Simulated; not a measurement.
Crystal: CuO.

```
CELL_PARAMETERS angstrom
2.34185 -1.71130 0.00000
-1.49182 -1.71130 -5.05787
2.34185 5.13390 0.00000
ATOMIC_POSITIONS crystal
Cu 0.32133 0.95658 0.29054
Cu 0.67867 0.04342 0.70946
Cu 0.32256 0.52186 0.68365
Cu 0.67744 0.47814 0.31635
O 0.41767 0.70732 0.00990
O 0.41393 0.79268 0.65850
O 0.22494 0.34817 0.07342
O 0.94346 0.15183 0.25818
```

Base run:

* Program: an electronic-structure code
* Functional: PBE
* Potentials or basis: built-in PAW
* Cutoff: 420 eV (not typed: the program's choice for these potentials)
* k mesh: 16 × 9 × 9
* Occupations: fermi-dirac, width 0.05 eV
* Spin: no spin polarisation

Its results: band gap on the k mesh none (metal or under the smearing width); pressure 55.8 GPa; largest force 16.290 eV/Å.

**Question.** The run is repeated on the same cell with these changes: cutoff from 420 eV (not typed: the program's choice for these potentials) to 300 eV; k mesh from 16 × 9 × 9 to 9 × 5 × 5. What comes out?

**Answer.** Band gap on the k mesh none (metal or under the smearing width); pressure 56.7 GPa; largest force 16.294 eV/Å.

Caveats: the pressure on the cell as given is tens of GPa; the run has no spin polarisation; semilocal functionals often make such compounds metallic where correlation or magnetic order opens a gap, which also shifts bond lengths; forces of over 1 eV/Å show positions far from the minimum, so gaps and moduli don't describe the material at rest; the pressure holds a Pulay correction of +43.7 GPa for the finite cutoff (some runs); the cutoff lies under the one recommended for these potentials (some runs).

Run times: of two timed runs behind this (PBE single point; inputs of 8 atoms), the shorter took 13 s of wall time and the longer 99 s, on 4 threads of Arm Neoverse V1. Launch command: `dft run input.yaml --threads 4 --pin off --max-ram 11264MiB --backend cpu --events-out ev --progress --plain --runs-dir out`. The hosts were shared, and the program was a development build.
